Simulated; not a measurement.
## Compressing GaIr: a fit and a missing row

GaIr, Pm-3m, a = 3.020 Å. The structure is a COD entry; whether it is the stable form wasn't checked. The program: PBEsol, PAW, 420 eV, Γ-centred 14×14×14 mesh on 2 atoms, Gaussian smearing 0.10 eV; no spin polarisation. Symmetry fixes shape and atoms, so the cell is only scaled; pressure is positive in compression.

```
V (Å³/atom) P (GPa)
     12.113    42.70
     12.526    29.05
     12.939        ?
     13.352     8.03
     13.765    -0.01
     14.178    -6.72
     14.591   -12.31
     15.142   -18.33
```

Question: Take V0 = 13.765 Å³/atom, count pressures from its P0 = -0.01 GPa, fit the third-order Birch–Murnaghan form to the other rows, and predict the missing pressure.

Answer: With the Eulerian strain f = ½[(V0/V)^(2/3) − 1] and y = (P − P0)/[3f(1 + 2f)^(5/2)], the form is the line y = B0 + 1.5 B0 (B0′ − 4) f. Rows (f, y): 0.04449, 258.6; 0.03245, 255.1; 0.01026, 248.3; -0.00976, 240.7; -0.01905, 237.2; -0.03079, 232.5. Means f = 0.004600, y = 245.40; Σ(Δf)² = 0.004417, ΣΔfΔy = 1.531; the slope is their ratio. y = 243.8 + 346.6 f GPa, so B0 = 243.8 GPa and B0′ = 4 + 2 × (346.6)/(3 × 243.8) = 4.95. At V = 12.939, f = 0.02106, y = 251.10 and P = 17.58 GPa. The run gave 17.62 GPa, so the fit is 0.04 GPa too low, within the rms miss on the fitted rows (0.05 GPa).

Spin–orbit coupling is left out, which can shift energies with elements as heavy as these.

Wall times with 2 atoms in the input, where recorded: PBEsol single point (7 runs), 3 to 4.6 s each; PBEsol cell relaxation, 21 s. They ran on one thread of Arm Neoverse V1. Launch command: `dft run input.yaml --threads 1 --pin off --max-ram 2560MiB --backend cpu --events-out ev --progress --plain --runs-dir out`. The times give a sense of scale, and aren't a controlled comparison. The hosts were shared, and the program was a development build.
